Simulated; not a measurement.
## CrN: the effect of starting spin order

CrN:

```
Cr N
1.0
     0.00000    2.19986    2.19986
     2.19986    0.00000    2.19986
     2.19986    2.19986    0.00000
Cr N
1 1
Direct
  0.75000 0.75000 0.75000
  0.00000 0.00000 0.00000
```

The cell comes from a database or a generator and needn't be the stable form of this composition.

Alike in all runs:

```yaml
Program: an electronic-structure code
Task: single point
Functional: PBE
Potentials_or_basis: built-in PAW
Cutoff: "420 eV (not typed: the program's choice for these potentials)"
k_mesh: 10 × 10 × 10
Occupations: fermi-dirac, width 0.05 eV
```

| starting spin order | spin | starting moments | energy over the lowest run (meV/atom) | pressure (GPa) | final net moment (μB) | final largest site moment (μB) |
| --- | --- | --- | --- | --- | --- | --- |
| spin off | no spin polarisation | - | ? | ? | ? | ? |
| fm | collinear spin, ferromagnetic start | [3.0, 0.0] μB | 0.0 | -1.6 | 1.89 | 1.59 |
| random | collinear spin, random start | [-1.38, 0.0] μB | 0.0 | -1.6 | -1.89 | 1.59 |

Problem. What does the run with starting spin order spin off give?

Solution. Energy over the lowest run 160.4 meV/atom; pressure -11.8 GPa; final net moment 0.00 μB; final largest site moment 0.00 μB.

Caveats: a cell with one magnetic atom can't hold antiferromagnetic order, which such compounds often take (some runs).

Time and hardware: 3 timed runs behind this (PBE single point; inputs of 2 atoms) took 0.81 to 3.1 s of wall time each, on 2 threads of Arm Neoverse V2. Launch command: `dft run input.yaml --threads 2 --pin off --max-ram 5632MiB --backend cpu --events-out ev --progress --plain --runs-dir out`. The hosts were shared, and the program was a development build.
